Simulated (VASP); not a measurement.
Wanted: the native input for a VASP 6.6.1 run.

```yaml
Task: single point
Functional: PBE
Potentials_or_basis: VASP PAW PBE potentials, release 64 (Al, Fe)
Cutoff: 520 eV
k_mesh: 9 × 9 × 9
Occupations: fermi-dirac, width 0.05 eV
Spin: collinear spin, typed start
Starting_moments: "[0.0, 1.535, 1.267, 1.268] μB"
Fixed_moment: 4.07 μB
Dipole_correction: no
Further_INCAR_settings: ALGO = Normal; EDIFF = 1e-06; NBANDS = 26
```

The structure of AlFe3 lies in POSCAR:

```
AlFe3
1.0
    0.0000000000      2.8871421494      2.8871421494
    2.8871421494      0.0000000000      2.8871421494
    2.8871421494      2.8871421494      0.0000000000
Al Fe
1 3
Direct
    0.0000000000      0.0000000000      0.0000000000
    0.5000000000      0.5000000000      0.5000000000
    0.2500000000      0.2500000000      0.2500000000
    0.7500000000      0.7500000000      0.7500000000
```

The cell comes from a database or a generator and needn't be the stable form of this composition.

These files were run (other wordings do the same):

INCAR

```
PREC     = Accurate       # precision mode
ENCUT    = 520            # plane-wave cutoff, eV
EDIFF    = 1E-6           # SCF threshold, eV
ISMEAR   = -1             # smearing method
SIGMA    = 0.05           # smearing width, eV
LREAL    = False          # projectors in reciprocal space
LASPH    = True           # aspherical terms in the spheres
NELM     = 150            # most SCF steps
ALGO     = Normal         # electronic algorithm
ISIF     = 2              # what is computed and relaxed
LWAVE    = False          # write WAVECAR
LCHARG   = False          # write CHGCAR
ISPIN    = 2              # spin polarisation
MAGMOM   = 0 1.535 1.267 1.268 # initial moments
LORBIT   = 11             # projections on sites
NUPDOWN  = 4.07           # fixed moment
LMAXMIX  = 4              # l up to which the mixer works
GGA      = PE             # functional
NBANDS   = 26             # bands
```

KPOINTS

```
regular mesh
0
Gamma
  9 9 9
```

Potentials or basis: VASP PAW PBE potentials, release 64 (Al, Fe).

Command:

```console
$ cat potpaw_PBE.64/Al/POTCAR potpaw_PBE.64/Fe/POTCAR > POTCAR
$ mpirun -np 1 vasp_std > vasp.out
```

It gave:

- Pressure: -9.3 GPa
- Net moment: 4.07 μB per cell
- Site moments: Al -0.04; Fe +2.28, +0.97 μB
- Valence electrons inside the program's atomic spheres: Al 0.83; Fe 7.15, 7.29

Caveat: the total moment is fixed, so each spin has its own Fermi level.

Run time: 2 min on 1 thread of Intel(R) Xeon(R) Platinum 8259CL CPU @ 2.50GHz (Skylake/Cascade Lake), on a shared host, peak memory 0.22 GiB.
